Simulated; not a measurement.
The system is PtS.

```xyz
4
Lattice="3.4945 0.0000 0.0000 0.0000 3.4945 0.0000 0.0000 0.0000 6.1163" Properties=species:S:1:pos:R:3 pbc="T T T"
Pt    0.0000    1.7472    0.0000
Pt    1.7472    0.0000    3.0581
S     0.0000    0.0000    1.5291
S     0.0000    0.0000    4.5872
```

The cell comes from a database or a generator and needn't be the stable form of this composition.

Base run:

```yaml
Program: an electronic-structure code
Functional: PBEsol
Potentials_or_basis: built-in PAW
Cutoff: 420 eV
Density_cutoff: 1680 eV
k_mesh: 8 × 8 × 5
Occupations: fermi-dirac, width 0.05 eV
Spin: no spin polarisation
```

Its results: band gap on the k mesh 0.42 eV, direct; pressure -3.0 GPa.

**Question.** After a change of settings the same cell gave: band gap on the k mesh 0.38 eV, direct; pressure -6.0 GPa. Which change was it?
A. functional from PBEsol to LDA
B. functional from PBEsol to BLYP
C. functional from PBEsol to r2SCAN; cutoff from 420 eV to 500 eV; density cutoff from 1680 eV to 2000 eV
D. k mesh from 8 × 8 × 5 to 6 × 6 × 4; spin from no spin polarisation to spin-orbit coupling, no magnetisation; potential files from those of the base run to others of the same set

**Answer.** A.

LDA binds more tightly than PBEsol, so the same cell stands under less pressure.

Caveats: spin-orbit coupling is left out, which moves the levels of the heavy elements; the PAW data sets come from PBE, with cores solved anew for the run's functional, which leaves a small shift of forces and pressure.

Not every run made on this cell is shown here.

Cost: 8 timed runs behind this (inputs of 4 atoms) took 8.7 s to 6.7 min of wall time each (median 46 s), on 1 to 2 threads of various AMD EPYC and Intel Xeon processors, plus one NVIDIA H100 GPU for 2 of the runs. Of these: LDA band structure, 8.7 s on one thread; PBEsol band structure with spin-orbit coupling, 86 s on one thread. The times give a sense of scale, and aren't a controlled comparison. The hosts were shared with other jobs. The program was a development build.
